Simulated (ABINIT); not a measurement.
# CrB2 (P6/mmm) in ABINIT: equation of state

Aim: energy against volume of CrB2 in PBEsol, for its equilibrium volume and stiffness.

Program: ABINIT 10.8.3 (patched build). These are calculated values, not measurements. Logs are shortened: lines on timing, memory, paths and dates and some standing lists are left out, and cuts for length are marked. The log counts tension as positive stress, the text compression.

### 1 Starting point

It takes space group P6/mmm (No. 191, hexagonal). The conventional cell has a = 2.970 Å, b = 2.970 Å, c = 3.070 Å, α = 90.00°, β = 90.00°, γ = 120.00°. Cr (site symmetry 6/mmm) is surrounded by 12 B at 2.30 Å. Around B (site symmetry -6m2) lie 3 B at 1.71 Å.

### 2 Equation of state, PBEsol, collinear spin, ferromagnetic start

Contents of run.abi:

```
# Datasets: one volume each
ndtset 7
getwfk -1
scalecart1 3*0.9795861087
scalecart2 3*0.9864848297
scalecart3 3*0.9932883884
scalecart4 3*1.0000000000
scalecart5 3*1.0066227096
scalecart6 3*1.0131594038
scalecart7 3*1.0196128224

# Pseudopotentials
pp_dirpath "./"
pseudos "Cr.GGA_PBE-JTH.xml, B.GGA_PBE-JTH.xml"

# Structure
acell 5.6124865901 5.6124865901 5.8014592026
rprim
     1.0000000000     0.0000000000     0.0000000000
    -0.5000000000     0.8660254038     0.0000000000
     0.0000000000     0.0000000000     1.0000000000
ntypat 2
znucl 24 5
natom 3
typat 1 2 2
xred
     0.0000000000     0.0000000000     0.0000000000
     0.6666666667     0.3333333333     0.5000000000
     0.3333333333     0.6666666667     0.5000000000

# Plane-wave basis
ecut 23.0
pawecutdg 45.0
pawxcdev 0
pawovlp 30

# k points
kptopt 1
ngkpt 10 10 9
nshiftk 1
shiftk 0.0 0.0 0.0

# Exchange and correlation
ixc -116133

# Bands and occupations
nband 15
occopt 3
tsmear 0.00183747

# Spin
nsppol 2
spinat
     0.0000000000     0.0000000000     3.0000000000
     0.0000000000     0.0000000000     0.0000000000
     0.0000000000     0.0000000000     0.0000000000

# SCF cycle
nstep 100
tolvrs 1.0e-9

# Output
iomode 3
prtwf 1
prtden 0
prteig 0
prtebands 0
enunit 2
```

Potentials or basis: JTH PAW PBE v2.0.

The run is started by

```
abinit run.abi > log 2>&1
```

run.abo:

```text
.Version 10.8.3 of ABINIT
 DATASET    1 : space group P6/m m m (#191); Bravais hP (primitive hexag.)
================================================================================
 Values of the parameters that define the memory need for DATASET  1.
     intxc =       0    ionmov =       0      iscf =      17    lmnmax =      18
     lnmax =       6     mgfft =      27  mpssoang =       3    mqgrid =    3001
     natom =       3  nloc_mem =       2    nspden =       2   nspinor =       1
    nsppol =       2      nsym =      24    n1xccc =       1    ntypat =       2
    occopt =       3   xclevel =       2
       mpw =         800          nfft =       15552          nkpt =          70
 PAW method is used; the additional fine FFT grid is defined by:
   mgfftf=        36    nfftf =     46656
================================================================================
================================================================================
[... 71 lines left out ...]
 DATASET    7 : space group P6/m m m (#191); Bravais hP (primitive hexag.)
================================================================================
 Values of the parameters that define the memory need for DATASET  7.
     intxc =       0    ionmov =       0      iscf =      17    lmnmax =      18
     lnmax =       6     mgfft =      27  mpssoang =       3    mqgrid =    3001
     natom =       3  nloc_mem =       2    nspden =       2   nspinor =       1
    nsppol =       2      nsym =      24    n1xccc =       1    ntypat =       2
    occopt =       3   xclevel =       2
       mpw =         900          nfft =       19683          nkpt =          70
 PAW method is used; the additional fine FFT grid is defined by:
   mgfftf=        36    nfftf =     46656
================================================================================
================================================================================

--------------------------------------------------------------------------------
------------- Echo of variables that govern the present computation ------------
--------------------------------------------------------------------------------
 -outvars: echo values of preprocessed input variables --------
            acell      5.6124865901E+00  5.6124865901E+00  5.8014592026E+00 Bohr
              amu      5.19961000E+01  1.08110000E+01
             ecut      2.30000000E+01 Hartree
           enunit           2
           getwfk          -1
                       outvar_i_n : Printing only first  50 k-points.
              ixc     -116133
           jdtset        1    2    3    4    5    6    7
                       outvar_i_n : Printing only first  50 k-points.
         kptrlatt       10    0    0      0   10    0      0    0    9
          kptrlen1     5.11472596E+01
          kptrlen2     5.15074634E+01
          kptrlen3     5.18626986E+01
          kptrlen4     5.22131328E+01
          kptrlen5     5.25589252E+01
          kptrlen6     5.29002265E+01
          kptrlen7     5.32371797E+01
            natom           3
            nband          15
           ndtset           7
            ngfft1         24      24      27
[... 294 lines left out ...]
- pspini: atom type   1  psp file is ./Cr.GGA_PBE-JTH.xml
 Pseudopotential format is: paw10
 basis_size (lnmax)=  6 (lmn_size= 18), orbitals=   0   0   1   1   2   2
 Spheres core radius: rc_sph= 2.10817612
 Shapefunction is SIN type: shapef(r)=[sin(pi*r/rshp)/(pi*r/rshp)]**2
 Radius for shape functions =  1.80035846
 Compensation charge density is not taken into account in XC energy/potential

- pspini: atom type   2  psp file is ./B.GGA_PBE-JTH.xml
 Pseudopotential format is: paw10
 basis_size (lnmax)=  4 (lmn_size=  8), orbitals=   0   0   1   1
 Spheres core radius: rc_sph= 1.70616958
 Shapefunction is SIN type: shapef(r)=[sin(pi*r/rshp)/(pi*r/rshp)]**2
 Radius for shape functions =  1.40269776
 Compensation charge density is not taken into account in XC energy/potential

   7.08073037E+02                                ecore*ucvol(ha*bohr**3)
--------------------------------------------------------------------------------

================================================================================

--- !BeginCycle
iteration_state: {dtset: 1, }
solver: {iscf: 17, nstep: 100, nline: 4, wfoptalg: 10, }
tolerances: {tolvrs: 1.00E-09, }
...
[... 1538 lines left out ...]
-Cartesian components of stress tensor (GPa)         [Pressure= -2.2275E+01 GPa]
- sigma(1 1)=  2.17370191E+01  sigma(3 2)=  0.00000000E+00
- sigma(2 2)=  2.17370191E+01  sigma(3 1)=  0.00000000E+00
- sigma(3 3)=  2.33502323E+01  sigma(2 1)=  0.00000000E+00

== END DATASET(S) ==============================================================
================================================================================

 -outvars: echo values of variables after computation  --------
            acell      5.6124865901E+00  5.6124865901E+00  5.8014592026E+00 Bohr
           etotal1    -9.3102930463E+01
           etotal2    -9.3103162125E+01
           etotal3    -9.3102780989E+01
           etotal4    -9.3101868843E+01
           etotal5    -9.3100478476E+01
           etotal6    -9.3098657182E+01
           etotal7    -9.3096452348E+01
            fcart1     1.6325253982E-29  9.4253897810E-30 -0.0000000000E+00
                      -1.3060203186E-28 -1.8850779562E-28 -0.0000000000E+00
                       1.1427677787E-28  1.7908240584E-28 -0.0000000000E+00
            fcart2    -0.0000000000E+00 -0.0000000000E+00 -0.0000000000E+00
                       4.8633262896E-29  2.8078427424E-29 -0.0000000000E+00
                      -4.8633262896E-29 -2.8078427424E-29 -0.0000000000E+00
            fcart3    -0.0000000000E+00 -0.0000000000E+00 -0.0000000000E+00
                       4.8300147899E-29  8.3658310172E-29 -0.0000000000E+00
                      -4.8300147899E-29 -8.3658310172E-29 -0.0000000000E+00
            fcart4    -0.0000000000E+00 -0.0000000000E+00 -0.0000000000E+00
[... 52 lines left out ...]
           xangst3     0.0000000000E+00  0.0000000000E+00  0.0000000000E+00
                       1.4750332558E+00  8.5161084729E-01  1.5246976752E+00
                       1.3415404960E-16  1.7032216946E+00  1.5246976752E+00
           xangst4     0.0000000000E+00  0.0000000000E+00  0.0000000000E+00
                       1.4849999990E+00  8.5736514917E-01  1.5349999990E+00
                      -3.2189443817E-17  1.7147302983E+00  1.5349999990E+00
           xangst5     0.0000000000E+00  0.0000000000E+00  0.0000000000E+00
                       1.4948347227E+00  8.6304322958E-01  1.5451658582E+00
                       4.3596814042E-17  1.7260864592E+00  1.5451658582E+00
           xangst6     0.0000000000E+00  0.0000000000E+00  0.0000000000E+00
                       1.5045417136E+00  8.6864756338E-01  1.5551996838E+00
                       2.0811988346E-16  1.7372951268E+00  1.5551996838E+00
           xangst7     0.0000000000E+00  0.0000000000E+00  0.0000000000E+00
                       1.5141250402E+00  8.7418049958E-01  1.5651056813E+00
                      -3.9734345140E-17  1.7483609992E+00  1.5651056813E+00
             xred      0.0000000000E+00  0.0000000000E+00  0.0000000000E+00
                       6.6666666667E-01  3.3333333333E-01  5.0000000000E-01
                       3.3333333333E-01  6.6666666667E-01  5.0000000000E-01
 Calculation completed.
```

It took 8.7 min on 1 thread of Intel Xeon 6975P-C (Granite Rapids), shared host; peak memory 0.19 GiB.

What came out:

* Equilibrium volume: 7.48 Å³/atom
* Bulk modulus at fixed shape and positions: 272 GPa
* Pressure derivative of the bulk modulus: 4.5

Energy against volume, from the lowest point:
```csv
volume (Å³/atom),energy (meV/atom)
7.348,2.10
7.505,0.00
7.661,3.46
7.817,11.73
7.974,24.34
8.130,40.86
8.286,60.86
```

Caveat: pressures at fixed basis lie under the slope of the energies; the cell was scaled at fixed shape and fractional positions, which overstates the stiffness of a crystal with free parameters, most of all of layers and chains; the PAW data sets were made with another functional, which shifts forces and pressure a little; the atomic spheres overlap.
